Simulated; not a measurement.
YOF (started from an entry of an open crystallographic database), relaxed with r2SCAN. Space group R-3m (No. 166), trigonal; a = 3.797 Å, c = 18.903 Å in the conventional setting, 13.11 Å³ an atom. Y is surrounded by 4 O at 2.26–2.27 Å and 4 F at 2.42–2.43 Å; O is surrounded by 4 Y at 2.26–2.27 Å; F is surrounded by 4 Y at 2.42–2.43 Å.

```cif
data_structure
_symmetry_space_group_name_H-M 'R-3m:H'
_symmetry_Int_Tables_number 166
_cell_length_a 3.7966
_cell_length_b 3.7966
_cell_length_c 18.9027
_cell_angle_alpha 90.000
_cell_angle_beta 90.000
_cell_angle_gamma 120.000
_cell_volume 235.96
loop_
_atom_site_label
_atom_site_type_symbol
_atom_site_symmetry_multiplicity
_atom_site_Wyckoff_symbol
_atom_site_fract_x
_atom_site_fract_y
_atom_site_fract_z
_atom_site_occupancy
Y1 Y 6 c 0.33333 0.66667 0.90820 1
O1 O 6 c 0.33333 0.66667 0.78793 1
F1 F 6 c 0.66667 0.33333 0.70288 1
```

5 runs of a plane-wave code on this cell differ in the functional (and in the settings that go with it). Levels are in eV from each run's valence top; v1 is the last filled band, c1 the first empty one.

Run A, mean stress -0.5 GPa (compression positive):
```tsv
point	v2	v1	c1	c2
Γ	-1.06	-0.17	7.92	8.80
T	-1.21	-0.52	8.60	8.80
H₂	-0.67	-0.01	7.42	9.19
L	-0.36	-0.35	8.15	8.84
```

Run B, mean stress 0.0 GPa (compression positive):
```tsv
point	v2	v1	c1	c2
Γ	-0.99	-0.14	6.17	6.82
T	-1.14	-0.49	6.80	6.81
H₂	-0.63	-0.01	5.51	7.17
L	-0.33	-0.33	6.21	6.83
```

Run C, mean stress -1.0 GPa (compression positive):
```tsv
point	v2	v1	c1	c2
Γ	-1.08	-0.17	8.31	9.23
T	-1.22	-0.53	8.99	9.24
H₂	-0.68	-0.01	7.82	9.62
L	-0.36	-0.35	8.55	9.26
```

Run D, mean stress -0.8 GPa (compression positive):
```tsv
point	v2	v1	c1	c2
Γ	-1.03	-0.16	6.98	7.77
T	-1.18	-0.50	7.63	7.76
H₂	-0.65	-0.01	6.39	8.11
L	-0.34	-0.34	7.10	7.75
```

Run E, mean stress -0.4 GPa (compression positive):
```tsv
point	v2	v1	c1	c2
Γ	-1.06	-0.17	7.19	8.02
T	-1.20	-0.52	7.87	8.02
H₂	-0.67	-0.01	6.66	8.42
L	-0.35	-0.35	7.38	8.07
```

Question: Match the runs to r2SCAN, r2SCANh, HSE06, DDH-PBE0, PBE0.

Answer: A is PBE0, B is r2SCAN, C is DDH-PBE0, D is r2SCANh, E is HSE06. In order of the gap: r2SCAN 5.49, r2SCANh 6.37, HSE06 6.64, PBE0 7.40, DDH-PBE0 7.80 eV. The stress vanishes for r2SCAN, which relaxed the cell.

(Simulation; spin polarisation is off.)

The program warns that its thresholds are loose for a hybrid's stress.

The meshes of the hybrids are coarse, so their gaps aren't converged to the digits shown.

Time and hardware: 9 timed runs behind this (inputs of 6 atoms) needed 5 s to 1.9 min of wall time each (median 50 s), on 2 threads of AMD EPYC 7R13 (Zen 3), plus one NVIDIA H100 GPU for 5 of the runs. Among them: PBE band structure, 5 s on 2 threads; r2SCAN single point, 7.9 s on 2 threads; PBE relaxation, 28 s on 2 threads; r2SCANh single point, 50 s on one NVIDIA H100 GPU, with 2 threads; HSE06 single point, 51 s on one NVIDIA H100 GPU, with 2 threads; PBE0 single point, 71 s on one NVIDIA H100 GPU, with 2 threads. The times give a sense of scale, and aren't a controlled comparison. The hosts were shared, and the program was a development build.
